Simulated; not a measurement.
## LaP, one cell by several methods

```
La P
1.0
     0.00000    2.99755    3.04263
     2.99755    0.00000    3.04263
     2.99755    2.99755    0.00000
La P
1 1
Direct
  0.00000 0.00000 0.00000
  0.50000 0.50000 0.50000
```

Atom numbers follow the list: La1, P2.

Conventional cell: a = 4.239 Å, b = 4.239 Å, c = 6.085 Å, α = 90.00°, β = 90.00°, γ = 90.00°. La (atom 1) is surrounded by 6 P at 3.00 to 3.04 Å. Around P (atom 2) lie 6 La at 3.00 to 3.04 Å.

The cell is COD entry 1538844, as deposited and not checked against the literature; nothing was relaxed. The listed cell was then made from it by scaling, straining or moving an atom.

Spin–orbit coupling is left out, though it moves levels of the heavy atoms by tenths of an eV or more.

All numbers are computed: DFT, PBE, PAW with the program's default frozen-core files, scalar-relativistic; DFT, PBE, all-electron LAPW, scalar-relativistic.

For PAW: a Γ-centred 10×10×10 k mesh, Fermi–Dirac smearing of 0.05 eV, cutoff 420 eV, no spin polarisation. LAPW targets a basis error of 0.5 meV/atom. The runs share mesh, smearing and spin set-up. Plane-wave (PAW) pressures include the program's estimate of the Pulay term.

Stress and pressure are positive in compression.

The change that made this cell: z strained by +1 % at fixed volume.

PAW results:

```
       quantity    PAW
 pressure (GPa)   1.06
stress xx (GPa)   1.75
stress zz (GPa)  -0.32
```

What does full-potential LAPW give for the same quantities?


```tsv
quantity	LAPW
pressure (GPa)	1.08
stress xx (GPa)	1.77
stress zz (GPa)	-0.31
```

Cost: of two timed runs behind this (inputs of 2 atoms), the shorter needed 6.2 s of wall time and the longer 20 s, on one thread (processor not recorded). The program was a development build.
